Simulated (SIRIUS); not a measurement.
# Nb3Au (P1) in SIRIUS: further runs

Runs on Nb3Au. Level: PBE. Tasks: single point.

Program: SIRIUS 7.12.0. These are calculated values, not measurements. Logs are shortened: lines on timing, memory, paths and dates and some standing lists are left out, and cuts for length are marked. The log counts tension as positive stress, the text compression.

## (1) The cell of the first run

The typed cell holds 8 atoms: a = 5.215 Å, b = 5.215 Å, c = 5.215 Å, α = 90.00°, β = 90.00°, γ = 90.00°.

## (2) Single point, PBE (atoms moved at random, drawn with an rms of 0.05 Å)

Contents of sirius.json:

```json
{
  "control": {
    "processing_unit": "cpu",
    "verbosity": 2,
    "num_bands_to_print": 75,
    "print_forces": true,
    "print_stress": true
  },
  "parameters": {
    "electronic_structure_method": "pseudopotential",
    "xc_functionals": ["XC_GGA_X_PBE", "XC_GGA_C_PBE"],
    "gk_cutoff": 9.1,
    "pw_cutoff": 18.2,
    "ngridk": [5, 5, 5],
    "shiftk": [0, 0, 0],
    "smearing": "fermi_dirac",
    "smearing_width": 0.0018374661,
    "num_bands": 75,
    "num_mag_dims": 0,
    "num_dft_iter": 100,
    "energy_tol": 1e-08,
    "density_tol": 1e-06
  },
  "iterative_solver": {
    "type": "davidson",
    "min_tolerance": 1e-10
  },
  "mixer": {
    "type": "anderson",
    "beta": 0.7,
    "max_history": 8
  },
  "settings": {
    "tol_ne": 1e-10,
    "pseudo_grid_cutoff": 6.5
  },
  "unit_cell": {
    "lattice_vectors": [
      [1.0, 0.0, 0.0],
      [0.0, 1.0, 0.0],
      [0.0, 0.0, 1.0]
    ],
    "lattice_vectors_scale": 9.8549217399,
    "atom_coordinate_units": "lattice",
    "atom_types": ["Au", "Nb"],
    "atom_files": {
      "Au": "Au.json",
      "Nb": "Nb.json"
    },
    "atoms": {
      "Au": [
        [0.494649, 0.50225, 0.493944],
        [-0.002152, 0.002426, -0.006211]
      ],
      "Nb": [
        [0.001691, 0.505037, 0.240603],
        [0.007339, 0.491764, 0.742783],
        [0.503434, 0.247366, 0.015913],
        [0.740762, 0.004273, 0.502612],
        [0.499873, 0.754839, 0.003976],
        [0.247763, -0.003941, 0.495845]
      ]
    }
  }
}
```

Potentials or basis: PseudoDojo 0.4.1 PBE standard (scalar relativistic).

Command:

```sh
$ upf_to_json Au.upf
$ upf_to_json Nb.upf
$ OMP_NUM_THREADS=4 sirius.scf --input=sirius.json --output=out.json --task=0
```

Standard output:

```text
[info] SIRIUS version : 7.12.0
[info] number of MPI ranks           : 1
[info] MPI grid                      : 1 1
[info] maximum number of OMP threads : 4
[fft] FFT context for density and potential
[fft] =====================================
[fft]   comm size                             : 1
[fft]   plane wave cutoff                     : 18.2
[fft]   grid size                             : 60 60 60   total : 216000
[fft]   grid limits                           : -29 30   -29 30   -29 30
[fft]   number of G-vectors within the cutoff : 48761
[fft]   local number of G-vectors             : 48761
[fft]   number of G-shells                    : 2439
[fft] FFT context for coarse grid
[fft] =====================================
[fft]   comm size                             : 1
[fft]   plane wave cutoff                     : 18.2
[fft]   grid size                             : 60 60 60   total : 216000
[fft]   grid limits                           : -29 30   -29 30   -29 30
[fft]   number of G-vectors within the cutoff : 48761
[fft]   local number of G-vectors             : 48761
[fft]   number of G-shells                    : 2439
[unit cell] lattice vectors
[unit cell]   a1 :       9.8549217399      0.0000000000      0.0000000000
[unit cell]   a2 :       0.0000000000      9.8549217399      0.0000000000
[unit cell]   a3 :       0.0000000000      0.0000000000      9.8549217399
[unit cell] reciprocal lattice vectors
[unit cell]   b1 :       0.6375682601      0.0000000000      0.0000000000
[unit cell]   b2 :       0.0000000000      0.6375682601      0.0000000000
[unit cell]   b3 :       0.0000000000      0.0000000000      0.6375682601
[unit cell] unit cell volume :       957.10489945 [a.u.^3]
[unit cell] 1/sqrt(omega)    :         0.03232364
[unit cell] MT volume        :         0.00000000 ( 0.00%)
[unit cell] IT volume        :       957.10489945 (100.00%)
[unit cell] number of atom types : 2
[unit cell] type id : 0 symbol : Au mt_radius :  13.550000 num_atoms : 2
[unit cell] type id : 1 symbol : Nb mt_radius :  16.790000 num_atoms : 6
[unit cell] total number of atoms : 8
[unit cell] number of symmetry classes : 8
[unit cell] number of PAW atoms : 0
[unit cell] atom id  type id  class id             position                      vector_field
[unit cell] ------------------------------------------------------------------------------------------
[unit cell]      0        0        0      0.49465   0.50225   0.49394      0.00000   0.00000   0.00000
[unit cell]      1        0        1     -0.00215   0.00243  -0.00621      0.00000   0.00000   0.00000
[unit cell]      2        1        2      0.00169   0.50504   0.24060      0.00000   0.00000   0.00000
[unit cell]      3        1        3      0.00734   0.49176   0.74278      0.00000   0.00000   0.00000
[unit cell]      4        1        4      0.50343   0.24737   0.01591      0.00000   0.00000   0.00000
[unit cell]      5        1        5      0.74076   0.00427   0.50261      0.00000   0.00000   0.00000
[... 532 lines left out ...]
[ground_state] -10042.877153    0.002649    0.008246
[ground_state]     0.002649-10043.050244   -0.009690
[ground_state]     0.008246   -0.009690-10042.983218
[ground_state] === stress_core ===
[ground_state] 19807.160065   -0.094265    0.049364
[ground_state]    -0.09426519807.474895    0.005855
[ground_state]     0.049364    0.00585519806.946380
[ground_state] === stress_nonloc ===
[ground_state] -23597.375631    1.891306   -0.126355
[ground_state]     1.891306-23598.900177    0.276856
[ground_state]    -0.126355    0.276856-23592.766365
[ground_state] === stress_us_nl ===
[ground_state] -23597.375631    1.891306   -0.126355
[ground_state]     1.891306-23598.900177    0.276856
[ground_state]    -0.126355    0.276856-23592.766365
[ground_state] === stress_total ===
[ground_state]   -29.558324    4.655483    0.232269
[ground_state]     4.655483  -33.434708    0.331211
[ground_state]     0.232269    0.331211  -26.455606
[ground_state] ==== total Forces in Ha/bohr =====
[ground_state] atom:    0, force:       0.0068504     -0.0011433      0.0104305
[ground_state] atom:    1, force:       0.0017400     -0.0029476      0.0023124
[ground_state] atom:    2, force:      -0.0044348      0.0001240      0.0036504
[ground_state] atom:    3, force:      -0.0054542      0.0038026      0.0016229
[ground_state] atom:    4, force:      -0.0035786      0.0057903     -0.0096098
[ground_state] atom:    5, force:       0.0083385     -0.0021572     -0.0013640
[ground_state] atom:    6, force:       0.0008726     -0.0066149     -0.0076863
[ground_state] atom:    7, force:      -0.0043329      0.0031456      0.0006412
[ground_state] ==== ultrasoft contribution from Qij =====
[ground_state] atom:    0, force:       0.0000000      0.0000000      0.0000000
[ground_state] atom:    1, force:       0.0000000      0.0000000      0.0000000
[ground_state] atom:    2, force:       0.0000000      0.0000000      0.0000000
[ground_state] atom:    3, force:       0.0000000      0.0000000      0.0000000
[ground_state] atom:    4, force:       0.0000000      0.0000000      0.0000000
[ground_state] atom:    5, force:       0.0000000      0.0000000      0.0000000
[ground_state] atom:    6, force:       0.0000000      0.0000000      0.0000000
[ground_state] atom:    7, force:       0.0000000      0.0000000      0.0000000
[ground_state] ==== non-local contribution from Beta-projector =====
[ground_state] atom:    0, force:       0.0082153     -0.0012002      0.0133462
[ground_state] atom:    1, force:       0.0023329     -0.0035758      0.0022093
[ground_state] atom:    2, force:       0.0002674     -0.0007857     -0.0065822
[ground_state] atom:    3, force:       0.0002511     -0.0009908     -0.0017334
[ground_state] atom:    4, force:      -0.0010545     -0.0136407      0.0052002
[ground_state] atom:    5, force:      -0.0137481      0.0024104     -0.0060570
[ground_state] atom:    6, force:      -0.0024169      0.0145791      0.0035224
[ground_state] atom:    7, force:       0.0078324      0.0012747     -0.0055633
[ground_state] ==== contribution from local potential =====
[ground_state] atom:    0, force:      -0.7316252      0.0256095     -1.2736899
[ground_state] atom:    1, force:      -0.0541355      0.2967436      0.0984530
[ground_state] atom:    2, force:       0.4108234     -0.0256787     -0.1560195
[ground_state] atom:    3, force:       0.5261825     -0.3556199      0.0537540
[ground_state] atom:    4, force:       0.0443520     -0.4499379      1.0269546
[ground_state] atom:    5, force:      -0.5172166      0.1621526     -0.1912910
[ground_state] atom:    6, force:      -0.1367223      0.4727228      0.7693857
[ground_state] atom:    7, force:       0.4570999     -0.1241469     -0.3311339
[ground_state] ==== contribution from core density =====
[ground_state] atom:    0, force:      -0.0003314     -0.0000851     -0.0008308
[ground_state] atom:    1, force:      -0.0000958      0.0001510      0.0002600
[ground_state] atom:    2, force:      -0.0002461     -0.0001253      0.0005169
[ground_state] atom:    3, force:      -0.0005029      0.0005457      0.0002735
[ground_state] atom:    4, force:      -0.0001190      0.0011223     -0.0014651
[ground_state] atom:    5, force:       0.0011668     -0.0004687      0.0004949
[ground_state] atom:    6, force:       0.0002903     -0.0012059     -0.0007743
[ground_state] atom:    7, force:      -0.0005988      0.0001494      0.0007669
[ground_state] ==== Ewald forces from ions =====
[ground_state] atom:    0, force:       0.7305916     -0.0254678      1.2716047
[ground_state] atom:    1, force:       0.0536385     -0.2962661     -0.0986098
[ground_state] atom:    2, force:      -0.4152795      0.0267135      0.1657351
[ground_state] atom:    3, force:      -0.5313848      0.3598674     -0.0506710
[ground_state] atom:    4, force:      -0.0467572      0.4682466     -1.0402993
[ground_state] atom:    5, force:       0.5381361     -0.1662513      0.1954889
[ground_state] atom:    6, force:       0.1397215     -0.4927108     -0.7798199
[ground_state] atom:    7, force:      -0.4686661      0.1258685      0.3365713
[~DFT_ground_state] local op. applied: 279918
[~DFT_ground_state] evp. work count: 14856.2
[~DFT_ground_state] number of iterative solver steps: 5937
```

Run time: 9.1 min. Hardware: 4 threads of Intel Xeon 6975P-C (Granite Rapids), shared host; peak memory 3.9 GiB.

What came out:

| Quantity | Value |
| --- | --- |
| Free energy | -18235.5141 eV |
| Pressure | 3.0 GPa |
| Largest force | 0.644 eV/Å |
| Band gap on the k mesh | none (metal or under the smearing width) |

Forces on the atoms (eV/Å):
```
Au   0.352 -0.059  0.536
Au   0.089 -0.152  0.119
Nb  -0.228  0.006  0.188
Nb  -0.280  0.196  0.083
Nb  -0.184  0.298 -0.494
Nb   0.429 -0.111 -0.070
Nb   0.045 -0.340 -0.395
Nb  -0.223  0.162  0.033
```

Stress tensor (GPa, compression positive):
```
 2.96 -0.47 -0.02
-0.47  3.34 -0.03
-0.02 -0.03  2.65
```

Spin-orbit coupling is left out, which matters for the levels of Au.

## (3) Single point, PBE (atoms moved at random, drawn with an rms of 0.05 Å)

Changes to sirius.json since step 2:

```diff
@@ -46,4 +46,4 @@
     "atom_files": {
-      "Au": "Au.json",
-      "Nb": "Nb.json"
+      "Nb": "Nb.json",
+      "Au": "Au.json"
     },
```

Potentials or basis: PseudoDojo 0.4.1 PBE standard (scalar relativistic).

Command:

```sh
$ upf_to_json Nb.upf
$ upf_to_json Au.upf
$ OMP_NUM_THREADS=4 sirius.scf --input=sirius.json --output=out.json --task=0
```

Run time: 13 min. Hardware: 4 threads of Intel Xeon at 2.80GHz (Skylake/Cascade Lake), shared host; peak memory 3.9 GiB.

The run converged. Its results:

```
Free energy            : -18235.5141 eV
Pressure               : 3.0 GPa
Largest force          : 0.644 eV/Å
Band gap on the k mesh : none (metal or under the smearing width)
```

Forces on the atoms (eV/Å):
```
Au   0.352 -0.059  0.536
Au   0.089 -0.152  0.119
Nb  -0.228  0.006  0.188
Nb  -0.280  0.196  0.083
Nb  -0.184  0.298 -0.494
Nb   0.429 -0.111 -0.070
Nb   0.045 -0.340 -0.395
Nb  -0.223  0.162  0.033
```

Stress tensor (GPa, compression positive):
```
 2.96 -0.47 -0.02
-0.47  3.34 -0.03
-0.02 -0.03  2.65
```
